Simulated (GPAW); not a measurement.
Runs of GPAW 26.7.0 on MoP. Symmetry: P-6m2, No. 187, hexagonal system. The conventional cell has a = 3.223 Å, b = 3.223 Å, c = 3.191 Å, α = 90.00°, β = 90.00°, γ = 120.00°. Mo (site symmetry -6m2) is surrounded by 6 P at 2.45 Å. P (site symmetry -6m2) has 6 Mo at 2.45 Å as nearest neighbours. 

| task | level | potentials or basis | cell | optimizer | fmax | max steps | convergence | band path | gap on the mesh (eV) | pressure (GPa) | relaxed volume (Å³/atom) |
| --- | --- | --- | --- | --- | --- | --- | --- | --- | --- | --- | --- |
| relaxation of cell and atoms | revPBE | the program's PAW data sets (release 1.2.1) made for this functional, pw | relaxed | LBFGS | 0.02 eV/Å | 100 | density=1e-05 forces=0.0001 | - | none | 0.0 | 14.71 |
| relaxation of cell and atoms | RPBE | the program's PAW data sets (release 1.2.1) made for this functional, pw | relaxed | FIRE | 0.02 eV/Å | 60 | density=1e-05 forces=0.0001 | - | none | 0.1 | 14.76 |
| band structure | revPBE | the program's PAW data sets (release 1.2.1) made for this functional, pw | as given | - | - | - | - | GMKGALHA,LM,KH | - | 5.3 | - |
| band structure | BLYP | PAW data sets generated in the run's folder for this functional, pw | as given | - | - | - | - | GMKGALHA,LM,KH | - | (a) | - |

Alike in all rows: no spin polarisation; k mesh 10 × 10 × 8; cutoff (eV) 600; smearing fermi-dirac 0.05 eV.

Estimate the missing entries.

(a) 13.0.

Caveats: the real-space grid changes only in steps as the cell moves (some runs).

A k mesh can miss the band edges, and the runs leave out spin-orbit coupling on Mo.

A gap of «none» marks a metal or a gap under the smearing width.

Wall times with 2 atoms in the input: revPBE band structure, 34 s; BLYP band structure, 36 s; revPBE cell relaxation, 1.7 min; RPBE cell relaxation, 4.6 min. They ran on one thread of Arm Neoverse V1. Each time covers all that its run computed. The hosts were shared with other jobs, which can slow a run.
